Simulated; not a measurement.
# MgTe: response to strain, part 2 of 2

MgTe is deformed so: zz strain of +3 %. What stress and forces result, by LAPW, PAW and all-electron datasets made for the crystal?

DFT PBE; a database cell (COD). «Crystal datasets» are all-electron PAW datasets made for this crystal. Earlier steps stand in the parts before.

**5. Datasets made for this crystal**

The input, input.yaml:

```yaml
crystal:
  lattice:
    - [4.5400020208, 0.0, 0.0]
    - [-2.2700010104, 3.9317570832, 0.0]
    - [0.0, 0.0, 7.61685]
  atoms:
    - { symbol: Mg, position: [0.3333333333, 0.6666666667, 0.0] }
    - { symbol: Mg, position: [0.6666666667, 0.3333333333, 0.5] }
    - { symbol: Te, position: [0.3333333333, 0.6666666667, 0.37] }
    - { symbol: Te, position: [0.6666666667, 0.3333333333, 0.87] }
kpoints:
  mp_grid: { grid: [9, 9, 5] }
scf:
  occupations: { method: fermi_dirac, width: 0.03 }
hamiltonian:
  xc: pbe
  pseudopotentials: { kind: all_electron, datasets: crystal }
output:
  forces: true
  stress: true
  eigenvalues: true
  efg: { contact_densities: true }
```

Started as:

```sh
dft run input.yaml --threads 1 --pin off --max-ram 6144MiB --backend cpu --events-out ev --progress --plain --runs-dir out
```

Log:

```text
hamiltonian.pseudopotentials.datasets: crystal makes datasets for this crystal and solves the spheres of its atoms anew in each pass: cutoff 220.0 eV, the density's 880.0 eV; for an error of 0.50 meV an atom under PBE, 2.0 meV for the cell; an energy difference from a run of another recipe may be off by several times the error for the cell, under r2SCAN by more, where some 0.1 meV an atom stays at smaller errors; Mg in spheres of 1.376 Å, 10 of its electrons in bands; Te in spheres of 1.376 Å, 16 of its electrons in bands
Te: output.efg is read without spin–orbit coupling, which moves field gradients at and beside such atoms by some per cent and up to a factor of two; PAW files take it under magnetization.noncollinear and magnetization.spin_orbit
Engine: dft
Pseudopotentials: kind: all_electron
Pseudopotential: Mg, paw, valence charge 10, recommended cutoff 220 eV (normal), Koelling and Harmon's equation, gaussian nucleus
Pseudopotential: Te, paw, valence charge 16, recommended cutoff 220 eV (normal), Koelling and Harmon's equation, gaussian nucleus
Functional definition: PBE
  parameter kappa = 0.804
  parameter beta = 0.06672455060314922
  exchange = pbe_x(kappa = kappa, mu = beta*pi^2/3)
  correlation = pbe_c(beta = beta)
Crystal: 4 atoms, lattice volume = 135.962 Å³
Basis set: ecut = 220 eV, 1039 PW (Γ), exchange–correlation on 48×48×80 points (8 copies of the dense FFT grid, shifted against one another)
Bands: 32, of which v1, the nominal top of the filled ones, is band 26 counted from 1 (25 counted from 0)
Symmetry: 12 space group operations
Space group: P63mc (ITA 186), of the structure as read, at distance tolerance 5.1e-5 Å
k-points: 36 of 405 (time reversal used)
Non-local potential: Mg, projectors of the file, l = 0: 3, l = 1: 3
Non-local potential: Te, projectors of the file, l = 0: 1, l = 1: 1, l = 2: 2
PAW form: soft (Blöchl's): semilocal exchange-correlation on the pseudo side does not see the compensation charge
PAW one-centre angular grid: Mg, 110 points (default); XC on its mesh's 2015 points in the sphere
PAW one-centre angular grid: Te, 590 points (default); XC on its mesh's 1857 points in the sphere
Initial density: superposition of atomic densities (neutral atoms: chi_scale 0, normalization atom)
Initial wavefunctions: pseudopotential atomic-orbital guess
Functional: x = pbe(κ = 0.804, μ = 0.2195149727645171), c = pbe(β = 0.06672455060314922)
iter 1 solved again at ethr=3.00e-3 eV; its pass at ethr=1.00e-1 eV (dr2=1.56e0 eV) is discarded
SCF iter   1: F=—  HF=-380675.334169 eV  |F-HF|=—  |Δ(HF+E_count)|=         —  Δρ=2.44e-2  dr2=1.51e0  ethr=3.00e-3  ⟨swp⟩=3.9  Hψ=6282  notcnv=0
preconditioner: auto → Resta (q_TF=auto, 2.324 Å⁻¹)  ε∞=3.1  [insulator: Δε(μ)=2.625 eV  Ē_g=8.840 eV  σ=0.030 eV  W_gap=1.00  n_scr=34 (ndim 8)  ℏωp=12.7 eV  f_vac=0.046  D(μ)=0.00/eV (n_scr^D=0)  ε∞_Penn≈3.1]
SCF iter   2: F=—  HF=-380675.033232 eV  |F-HF|=—  |Δ(HF+E_count)|=   3.01e-1  Δρ=1.31e-2  dr2=3.76e-1  ethr=2.91e-3  ⟨swp⟩=3.0  Hψ=2598  notcnv=0
iter 3 solved again at ethr=4.14e-5 eV; its pass at ethr=7.23e-4 eV (dr2=2.15e-2 eV) is discarded
SCF iter   3: F=—  HF=-380675.011127 eV  |F-HF|=—  |Δ(HF+E_count)|=   2.21e-2  Δρ=3.77e-3  dr2=2.06e-2  ethr=4.14e-5  ⟨swp⟩=3.9  Hψ=5620  notcnv=0  defer=9
SCF iter   4: F=—  HF=-380675.018338 eV  |F-HF|=—  |Δ(HF+E_count)|=   7.21e-3  Δρ=1.74e-3  dr2=4.49e-3  ethr=3.96e-5  ⟨swp⟩=3.2  Hψ=2364  notcnv=0  defer=6
SCF iter   5: F=—  HF=-380675.022302 eV  |F-HF|=—  |Δ(HF+E_count)|=   3.96e-3  Δρ=2.44e-4  dr2=1.27e-4  ethr=8.63e-6  ⟨swp⟩=3.6  Hψ=3023  notcnv=0  defer=3
SCF iter   6: F=—  HF=-380675.022635 eV  |F-HF|=—  |Δ(HF+E_count)|=   3.32e-4  Δρ=8.07e-5  dr2=1.80e-5  ethr=2.44e-7  ⟨swp⟩=3.1  Hψ=2758  notcnv=0  defer=2
SCF iter   7: F=—  HF=-380675.022675 eV  |F-HF|=—  |Δ(HF+E_count)|=   4.00e-5  Δρ=3.42e-5  dr2=2.86e-6  ethr=3.47e-8  ⟨swp⟩=3.2  Hψ=2490  notcnv=0  defer=2
SCF iter   8: F=—  HF=-380675.022683 eV  |F-HF|=—  |Δ(HF+E_count)|=   8.10e-6  Δρ=1.11e-5  dr2=3.89e-7  ethr=5.51e-9  ⟨swp⟩=3.5  Hψ=2621  notcnv=0  defer=2
SCF iter   9: F=—  HF=-380675.022684 eV  |F-HF|=—  |Δ(HF+E_count)|=   9.80e-7  Δρ=4.24e-6  dr2=4.95e-8  ethr=7.48e-10  ⟨swp⟩=3.3  Hψ=2684  notcnv=0  defer=2
SCF iter  10: F=-380675.022684 eV  HF=-380675.022684 eV  |F-HF|=4.13e-9  |Δ(HF+E_count)|=   1.12e-7  Δρ=1.32e-6  dr2=3.07e-9  ethr=9.52e-11  ⟨swp⟩=3.8  Hψ=2729  notcnv=0  defer=1
SCF 1 converged in 10 iterations: F = -380675.022682 eV  dr2 = 3.07e-9
  Residual-converged pass: ⟨swp⟩=3.9  Hψ=2138  notcnv=0  max |occ|·‖R‖ = 6.6e-6 eV (tolerance 6.7e-6 eV)  dr2=2.89e-9  dr2_onsite=1.17e-9  max |Δocc| = 6.7e-22
SCF converged after 10 iterations
Free energy (F): -380675.022682 eV
Harris-Foulkes:  -380675.022682 eV  (|F-HF|=4.13e-9)
Internal energy: -380675.022682 eV  (E = F + TS)
E sigma→0 (E₀):  -380675.022682 eV
Past the cutoff: the bands carry plane waves up to 1.75 times it, of which those up to 1.5 times it add -0.000330 eV an atom, each by itself; the spheres take 0.000738 eV an atom off the energy for waves past 1.75 times it
By the cutoff:   a pressure is off by up to 0.008 GPa (1.2 times the spheres' own share and the shells' term, over an atom's volume, and 0.004 GPa: a bound that held against runs at twice the plane waves)
Past the cutoffs: a stress includes 0.0025 GPa for waves and charges beyond them, in addition to the slope of what the spheres take
In the spheres:  the bands' charges fall short by 1.3e-6 e at most (sound up to 1e-3)
Fermi energy:    6.427545 eV
--- Per-component energies (eV) ---
  The terms above E_closure are by the made datasets' own strengths, without shells solved beside the bands.
--- Forces (eV/Å), atoms counted from 1 ---
  atom   1  Mg     0.00000000    -0.00000000    -0.01986013
  atom   2  Mg    -0.00000000     0.00000000    -0.01986013
  atom   3  Te    -0.00000000    -0.00000000     0.01985573
  atom   4  Te     0.00000000     0.00000000     0.01985573
  max |Σ_I F_I| component: 8.80e-6 eV/Å
--- Stress (GPa, compression-positive) ---
        0.796954       0.000000      -0.000000
        0.000000       0.796954      -0.000000
       -0.000000       0.000000      -0.136401
  P = ⅓ Tr σ = 0.4858 GPa (4.858 kbar)
--- PAW observables at the nuclei: V_zz in 10²¹ V/m², potentials from the cell's mean, atoms counted from 1 ---
  atom   1  Mg V_zz =    +0.009560   η = 0.0000   by run symmetry: allowed
            electrostatic potential = -1099.147256 V   contact ρ = 7803.125350 e/Å³
  atom   2  Mg V_zz =    +0.009560   η = 0.0000   by run symmetry: allowed
            electrostatic potential = -1099.147256 V   contact ρ = 7803.125350 e/Å³
  atom   3  Te V_zz =    +2.649787   η = 0.0000   by run symmetry: allowed
            electrostatic potential = -8643.751368 V   contact ρ = 1468540.861413 e/Å³
  atom   4  Te V_zz =    +2.649787   η = 0.0000   by run symmetry: allowed
            electrostatic potential = -8643.751368 V   contact ρ = 1468540.861413 e/Å³
--- Band table (eV; the first three rows and the last of 36) ---
  k-point 0: bands = ["-69.9459", "-69.9459", "-36.7024", "-36.7024", "-36.7024", "-36.7024", "-36.7010", "-36.7009", "-29.9129", "-29.9127", "-29.9088", "-29.9088", "-29.9086", "-29.9086", "-29.9005", "-29.9005", "-29.9003", "-29.9003", "-5.0094", "-4.4625", "1.9230", "4.8055", "4.8055", "5.0468", "5.2330", "5.2330", "7.5775", "8.3350", "10.5747"]
  k-point 1: bands = ["-69.9459", "-69.9459", "-36.7024", "-36.7024", "-36.7024", "-36.7024", "-36.7010", "-36.7009", "-29.9129", "-29.9127", "-29.9088", "-29.9088", "-29.9087", "-29.9087", "-29.9005", "-29.9005", "-29.9003", "-29.9003", "-4.9641", "-4.5232", "2.1316", "4.5102", "4.8428", "4.8428", "5.1881", "5.1881", "8.1004", "8.4208", "10.4874"]
  k-point 2: bands = ["-69.9459", "-69.9459", "-36.7024", "-36.7024", "-36.7024", "-36.7024", "-36.7010", "-36.7009", "-29.9128", "-29.9128", "-29.9087", "-29.9087", "-29.9087", "-29.9087", "-29.9004", "-29.9004", "-29.9004", "-29.9004", "-4.8396", "-4.6722", "2.7148", "3.5665", "4.9435", "4.9435", "5.0752", "5.0752", "8.6328", "8.7024", "10.6109"]
  k-point 35: bands = ["-69.9459", "-69.9459", "-36.7025", "-36.7025", "-36.7025", "-36.7025", "-36.7009", "-36.7009", "-29.9124", "-29.9124", "-29.9090", "-29.9090", "-29.9088", "-29.9087", "-29.9002", "-29.9002", "-29.9002", "-29.9002", "-4.2684", "-4.2684", "2.3253", "2.3253", "3.1580", "3.4272", "4.4147", "4.4147", "9.0803", "9.0803", "9.7127"]
```

It took 33 s on 1 thread of Arm Neoverse V2, shared host; peak memory 0.72 GiB.


**6. Side by side**

Stress (GPa, compression positive):

```csv
method,xx,yy,zz,yz,xz,xy
LAPW,0.80,0.80,-0.14,0.00,0.00,0.00
PAW,0.80,0.80,-0.14,0.00,0.00,0.00
crystal datasets,0.80,0.80,-0.14,0.00,0.00,0.00
```

Forces (eV/Å):

```csv
atom,LAPW x,LAPW y,LAPW z,PAW x,PAW y,PAW z,crystal datasets x,crystal datasets y,crystal datasets z
Mg1,0.000,0.000,-0.020,0.000,0.000,-0.020,0.000,0.000,-0.020
Mg2,0.000,0.000,-0.020,0.000,0.000,-0.020,0.000,0.000,-0.020
Te3,0.000,0.000,0.020,0.000,0.000,0.020,0.000,0.000,0.020
Te4,0.000,0.000,0.020,0.000,0.000,0.020,0.000,0.000,0.020
```

```
          method  pressure (GPa)  gap on the k mesh (eV)  largest force (eV/Å)  Vzz Mg1 (10²¹ V/m²)  Vzz Te3 (10²¹ V/m²)  SCF cycles, all passes
            LAPW            0.49                    2.34                 0.020                    –                    –                       9
             PAW            0.48                    2.35                 0.020                 0.01                 2.69                       6
crystal datasets            0.49                    2.34                 0.020                 0.01                 2.65                      10
```

**7. Results**

The summary covers parts 1 to 2.

```
                                 quantity                                           value
                                 pressure  LAPW 0.49, PAW 0.48, crystal datasets 0.49 GPa
largest shear or deviatoric stress (LAPW)                                        0.62 GPa
```

In words: The largest part of the stress beyond the pressure is 0.62 GPa in size, in the zz component; the atoms are carried along and not relaxed. No run of the undeformed cell stands beside it, so the pressure holds what the given cell had before the change. PAW: stress within 0.01 GPa of LAPW. Crystal datasets: stress within 0.01 GPa of LAPW. Spin-orbit coupling is left out, though the cell holds Te; in elements this heavy it can shift bands and gaps by tenths of an eV.

These are semilocal Kohn-Sham gaps, which aren't the measured quantity. Such gaps usually fall short of the measured ones; spin-orbit coupling, left out here, narrows gaps with Te, so the two errors partly cancel.
